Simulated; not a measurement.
Write the native input for the program that does the following.

```
Task                : relaxation of cell and atoms
Functional          : PBE
Potentials or basis : built-in PAW earlier set
Cutoff              : 930 eV (not typed: the program's choice for these potentials)
k mesh              : 10 × 10 × 6
Occupations         : fermi-dirac, width 0.05 eV
Spin                : no spin polarisation
```

Crystal: CuO.

```xyz
4
Lattice="0.0000 -2.1166 -2.1166 -2.1166 0.0000 -2.1166 2.1166 2.1166 -4.2331" Properties=species:S:1:pos:R:3 pbc="T T T"
Cu    0.0233   -0.0336   -4.1419
Cu    0.0233    2.0829   -6.2584
O    -0.0233    0.0336   -6.4409
O    -0.0233    0.0336   -2.2078
```

The cell comes from a database or a generator and needn't be the stable form of this composition.

The cell isn't the ideal one: all O atoms moved 0.2 Å in one direction.

One way to write it, as run:

input.yaml

```yaml
crystal:
  lattice:
    - [0.0, -2.11656, -2.11656]
    - [-2.11656, 0.0, -2.11656]
    - [2.11656, 2.11656, -4.23312]
  atoms:
    - { symbol: Cu, position: [0.50388754, 0.47698801, 0.4880064] }
    - { symbol: Cu, position: [0.00388754, 0.97698801, 0.9880064] }
    - { symbol: O, position: [0.74611246, 0.77301199, 0.7619936] }
    - { symbol: O, position: [0.24611246, 0.27301199, 0.2619936] }
hamiltonian:
  xc: pbe
  pseudopotentials: { kind: paw, source: dft }
kpoints:
  mp_grid: { grid: [10, 10, 6] }
scf:
  occupations: { method: fermi_dirac, width: 0.05 }
output:
  forces: true
  stress: true
  eigenvalues: true
relax:
  f_tol: 0.01
  max_steps: 40
  cell: { stress_tol: 0.05 }
```

Potentials or basis: built-in PAW earlier set.

Command:

```sh
$ dft run input.yaml --threads 2 --pin off --max-ram 5632MiB --backend cpu --events-out ev --progress --plain --runs-dir out
```

It gave:

```json
{"Relaxed volume": "9.56 Å³/atom", "Relaxed cell": "a = 2.999 Å, b = 2.998 Å, c = 5.194 Å, α = 73.37°, β = 73.38°, γ = 60.11°", "Space group after relaxing (to 0.05 Å)": "Fm-3m (No. 225)", "Energy gained by relaxing": "58.1 meV/atom", "Ionic steps": "6", "Pressure after relaxing": "0.0 GPa", "Band gap on the k mesh": "none (metal or under the smearing width)"}
```

Caveat: the plane-wave basis is chosen anew once the cell has moved, so the energies of steps on either side of that aren't comparable; the run has no spin polarisation; semilocal functionals often make such compounds metallic where correlation or magnetic order opens a gap, which also shifts bond lengths.

Wall time 5.8 min on 2 threads of Arm Neoverse V2, with other jobs on the host, peak memory 1.1 GiB.
